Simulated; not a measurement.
Crystal: NbRh.

```
Rh Nb
1.0
     2.84200    0.00000    0.00000
     0.00000    2.84200    0.00000
     0.00000    0.00000    3.80900
Rh Nb
1 1
Direct
  0.50000 0.50000 0.50000
  0.00000 0.00000 0.00000
```

Base run:

```yaml
Program: an electronic-structure code
Functional: PBEsol
Potentials_or_basis: all-electron PAW datasets made for the crystal
Cutoff: 280 eV
Density_cutoff: 1120 eV
k_mesh: 9 × 9 × 7
Occupations: fermi-dirac, width 0.05 eV
Spin: no spin polarisation
```

Its results: pressure -1.0 GPa.

After a change of settings the same cell gave: pressure -6.0 GPa. Which change was it?
A. functional from PBEsol to LDA; potentials or basis from all-electron PAW datasets made for the crystal to all-electron LAPW, scalar-relativistic; cutoff from 280 eV to 247 eV; density cutoff from 1120 eV to 986 eV
B. potentials or basis from all-electron PAW datasets made for the crystal to all-electron LAPW, scalar-relativistic; cutoff from 280 eV to 247 eV; density cutoff from 1120 eV to 988 eV
C. potentials or basis from all-electron PAW datasets made for the crystal to all-electron LAPW, scalar-relativistic; cutoff from 280 eV to 247 eV; density cutoff from 1120 eV to 988 eV; k mesh from 9 × 9 × 7 to 7 × 7 × 5
D. potentials or basis from all-electron PAW datasets made for the crystal to all-electron LAPW, inner shells corrected to Dirac's equation; cutoff from 280 eV to 247 eV; density cutoff from 1120 eV to 988 eV

A.

Not every run made on this cell is shown here.

Timing: 7 timed runs behind this (inputs of 2 atoms) needed 12 to 43 s of wall time each (median 24 s), on one thread of various Arm Neoverse and Intel Xeon processors. Of these: PBEsol band structure (5 runs), 12 to 43 s each; LDA band structure, 41 s. This isn't a like-for-like benchmark. The hosts were shared with other jobs. The program was a development build.
